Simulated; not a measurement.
**ScPd3 (Pm-3m): electronic heat capacity and spin susceptibility from the density of states**

These are results of DFT PBEsol, scalar-relativistic, plane waves, PAW, not measurements.

Settings: cutoff 420 eV, Γ-centred mesh 10×10×10 on the computed 4-atom cell, Gaussian smearing of 0.10 eV; no spin polarisation.

Relaxed cell: Pm-3m, a = 3.943 Å, b = 3.943 Å, c = 3.943 Å, α = 90.00°, β = 90.00°, γ = 90.00°, 4 atoms in the primitive cell. Whether it is the stable form of this composition wasn't checked.

The density of states at the Fermi level is 2.624 states/eV in the cell of 4 atoms (1 formula unit; both spins, tetrahedra on a 15×15×15 mesh). Averaged over bins of 0.1 eV the density runs from 1.1 to 4.8 states/eV within 0.2 eV of the Fermi level, so the figure hangs on the exact place of that level.

Question: What Sommerfeld coefficient and Pauli susceptibility does this give?

Answer: Per formula unit N(E_F) = 2.624 states/eV. γ = (π²/3) k_B² N(E_F) N_A = 2.357 mJ/(mol K²) per state/eV, so γ = 6.2 mJ/(mol K²), a mole of formula units. χ_P = μ_B² N(E_F) N_A = 3.23×10⁻⁵ emu/mol per state/eV gives 8.5×10⁻⁵ emu/mol. This is the bare band result: a measured γ of the same phase is as a rule larger by a factor 1 + λ from phonons and spin fluctuations, the spin part of χ is larger by the Stoner factor, and a measured χ also holds orbital and core terms. N(E_F) at one energy is sensitive to the mesh where the density of states has sharp peaks.

A run of the PBEsol single point behind this (4 atoms in its input) took 43 s of wall time on one thread of Arm Neoverse V1, with a peak memory of 0.44 GiB. Command: `dft run input.yaml --threads 1 --pin off --max-ram 2560MiB --backend cpu --events-out ev --progress --plain --runs-dir out`. The host was shared with other jobs. The program was a development build.
